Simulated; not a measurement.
CdBr2:

```xyz
3
Lattice="1.9750 1.1403 6.2233 -1.9750 1.1403 6.2233 0.0000 -2.2805 6.2233" Properties=species:S:1:pos:R:3 pbc="T T T"
Cd    0.0000    0.0000    0.0000
Br    0.0000    0.0000   14.0025
Br    0.0000    0.0000    4.6675
```

- Program: an electronic-structure code
- Task: single point
- Functional: PBE
- Potentials or basis: built-in PAW
- Cutoff: 420 eV (not typed: the program's choice for these potentials)
- k mesh: 8 × 8 × 8
- Occupations: fermi-dirac, width 0.05 eV
- Spin: no spin polarisation

On this cell: pressure 3.4 GPa; largest force 0.228 eV/Å; band gap on the k mesh 2.88 eV, indirect (least direct gap 3.06 eV).

The same run follows on a disturbed copy (atoms moved at random, drawn with an rms of 0.05 Å):

```
Cd Br
1.0
     1.97500    1.14027    6.22333
    -1.97500    1.14027    6.22333
     0.00000   -2.28053    6.22333
Cd Br
1 2
Direct
  0.00697 0.99670 0.99845
  0.75878 0.73573 0.75115
  0.24772 0.25559 0.24944
```

What changes?

The energy moves by +5.6 meV/atom; pressure 4.0 GPa; largest force 0.451 eV/Å; band gap on the k mesh 2.92 eV, indirect (least direct gap 3.10 eV).

Forces in eV/Å, atoms in the order of the input:
```
Cd  -0.009 -0.035 -0.124
Br  -0.063  0.035  0.445
Br   0.072  0.001 -0.322
```

Stress tensor (GPa, compression positive):
```
 4.06 -0.13 -0.34
-0.13  3.98  0.08
-0.34  0.08  3.96
```

Caveats: the cell's inner coordinates are idealised or old, which leaves forces on the atoms.

A k mesh can miss the band edges.

Cost: of two timed runs behind this (PBE single point; inputs of 3 atoms), the shorter took 3.3 s of wall time and the longer 33 s, on 2 threads of Arm Neoverse V1. Launch command: `dft run input.yaml --threads 2 --pin off --max-ram 5120MiB --backend cpu --events-out ev --progress --plain --runs-dir out`. The hosts were shared, so the times are rough. The program was a development build.
